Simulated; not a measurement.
**Two states of CrCuO₂**

```
Cu O Cr
1.0
     1.49787    0.86480    5.74282
    -1.49787    0.86480    5.74282
     0.00000   -3.45917   11.48564
Cu O Cr
2 4 2
Direct
  0.00000 0.00000 0.00000
  0.00000 0.00000 0.50000
  0.10792 0.10792 0.05396
  0.10792 0.10792 0.55396
  0.89208 0.89208 0.44604
  0.89208 0.89208 0.94604
  0.50000 0.50000 0.25000
  0.50000 0.50000 0.75000
```

Single point with r2SCAN, with U_eff = 3.3 eV on Cr d (all-electron-ortho-atomic projectors). Cutoff 500 eV, PAW datasets, 7×7×4 Γ-centred k mesh, methfessel-paxton filling (width 0.0971 eV).

State A: Cr7 up, Cr8 up (collinear spin). State B: Cr7 up, Cr8 down (collinear spin).

Problem. Compare the two self-consistent states.

Solution. State A is lower by 1.8 meV an atom at zero smearing.

```
state  free energy (meV/atom)  largest moment in a small sphere (μB)  net moment (μB/cell)  gap on mesh (eV)  pressure (GPa)  largest force (eV/Å)
    A                     0.0                                   2.53                  6.00              1.85            -2.1                  0.15
    B                     1.8                                   2.51                  0.00              2.07            -2.2                  0.24
```

Origin: a database entry at a rescaled volume. Caveats: an odd or shifted mesh can miss the band edges, so this level's true gap may be smaller.

Of two timed runs behind this (inputs of 8 atoms), the shorter took 4.7 min of wall time and the longer 7.8 min, on one thread (processor not recorded). The program was a development build.
